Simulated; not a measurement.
# Sensitivity of the gradients in BiF3 with Ge replacing Bi to the input

Cell: a supercell of BiF3 (space group Fm-3m) built from a structure deposited in the COD, with all atoms left at the host's positions.

Space group Fm-3m (No. 225); a = 11.5706 Å.

| site | Wyckoff | site symmetry | x | y | z |
| --- | --- | --- | --- | --- | --- |
| Ge | 4a | m-3m | 0.0000 | 0.0000 | 0.0000 |
| Bi2 | 24d | m.mm | 0.2500 | 0.2500 | 0.0000 |
| Bi8 | 4b | m-3m | 0.5000 | 0.5000 | 0.5000 |
| F9 | 8c | -43m | 0.2500 | 0.2500 | 0.2500 |
| F10 | 24e | 4m.m | 0.5000 | 0.5000 | 0.2500 |
| F17 | 32f | .3m | 0.1250 | 0.1250 | 0.1250 |
| F20 | 32f | .3m | 0.6250 | 0.3750 | 0.3750 |

One atom of each set is listed; the run and its k-mesh use a cell of 32 atoms with edges of 8.18, 8.18, 8.18 Å.

Reference run. Method: Kohn–Sham DFT, PBE, plane waves and PAW, scalar-relativistic, 420 eV cutoff, Γ-centred 3×3×3 k-points, Fermi–Dirac smearing 0.01 eV, cell charge +1.

**Question.** The input is changed as follows: `scf.algorithm`: not typed → direct_min; `scf.occupations.width`: 0.01 → 0.05. What happens to V_zz (10²¹ V/m²) and η?

**Answer.** 

```json
{"site": "Ge", "V_zz reference": "0.00", "η reference": "–", "V_zz changed": "0.00", "η changed": "–"}
{"site": "Bi2", "V_zz reference": "-2.15", "η reference": "0.60", "V_zz changed": "-2.26", "η changed": "0.80"}
{"site": "F10", "V_zz reference": "0.26", "η reference": "0.00", "V_zz changed": "-0.007", "η changed": "0.00"}
{"site": "F17", "V_zz reference": "0.20", "η reference": "0.00", "V_zz changed": "-0.033", "η changed": "0.00"}
{"site": "F20", "V_zz reference": "0.021", "η reference": "0.00", "V_zz changed": "-0.057", "η changed": "0.00"}
```

The largest change of V_zz is on F10, from 0.26 to -0.007. In per cent, |V_zz| changes by +5 on Bi (all sites that start above 2). Where |V_zz| stays above 0.1, η moves most on Bi2, from 0.60 to 0.80. V_zz changes sign on F17 (same axis), F20 (same axis). Other sites without a gradient aren't listed. SCF iterations: 9 and 7.

On the reference run: The run isn't spin-polarised, and a state with spin may lie lower. The defect repeats with the cell of 32 atoms, so it feels its images: sites between two images don't show the values beside a lone defect, and zeros or small values of η there can come from the images' arrangement. A uniform background compensates the cell's charge. The defect cell has no gap above 0.1 eV on its mesh, so the values can hang on the smearing and the k-mesh. Spin–orbit coupling is left out, which by the program's warning shifts gradients at and beside heavy atoms such as Bi by some per cent, and by up to a factor of two. The neighbours have not yet relaxed around the defect (largest force 0.27 eV/Å), so a real crystal will differ.

Of two timed runs behind this (inputs of 32 atoms), the shorter needed 58 s of wall time and the longer 5.1 min, on one thread of Arm Neoverse N1. Launch command: `dft run input.yaml --threads 1 --pin off --max-ram 3072MiB --backend cpu --events-out ev --progress --plain --runs-dir out`. The machines were shared with other jobs. The program was a development build.
